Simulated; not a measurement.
## CaP$_{2}$Ru$_{2}$: experiment and calculation

**The experiment to reproduce.**

From “Construction of A-B hetero-layer intermetallic crystals: case studies of the 1144-phase TM-phosphides AB(TM)4P4 (TM=Fe, Ru, Co, Ni”, 2021, arxiv:2103.15344, for a powder of CaP2Ru2: lattice constant a 4.044 ± 0.004 Å; lattice constant c 9.834 ± 0.001 Å.

The results are compared with them further down.

Method: DFT PBE, scalar-relativistic, plane waves, PAW.

Settings: cutoff 420 eV, Γ-centred mesh 12×12×12 on the computed 5-atom cell, Gaussian smearing of 0.10 eV; no spin polarisation.

Relaxed structure, symmetry kept:

```
Ca P Ru
1.0
    -2.03499    2.03499    4.93031
     2.03499   -2.03499    4.93031
     2.03499    2.03499   -4.93031
Ca P Ru
1 2 2
Direct
  0.00000 0.00000 0.00000
  0.63317 0.63317 0.00000
  0.36683 0.36683 0.00000
  0.75000 0.25000 0.50000
  0.25000 0.75000 0.50000
```

* Space group: I4/mmm (No. 139)
* Volume per atom: 16.33 Å³
* Formation energy from the elements' standard states (uncorrected): -0.933 eV/atom
* Kohn–Sham band gap: none (metal)
* Density of states at the Fermi level: 1.38 states/eV per cell
* Löwdin character within 0.5 eV of the Fermi level: Ru 4d 50 %, P 3p 23 %, unprojected 16 %
* Bader charges (e): Ca (1 in the cell) 1.37, P (2 in the cell) -0.46, Ru (2 in the cell) -0.22

Measured lattice constant a of CaP2Ru2: 4.044 Å (powder; the paper above). This calculation gives 4.070 Å (+0.6 %). Against the measured lattice constant c of CaP2Ru2, 9.834 Å (powder; the paper above), the calculated 9.861 Å is off by +0.3 %. The calculation is for 0 K without zero-point motion.

Cost: 1 run of about 2.5 core-minutes, on Arm Neoverse V1 (shared hosts).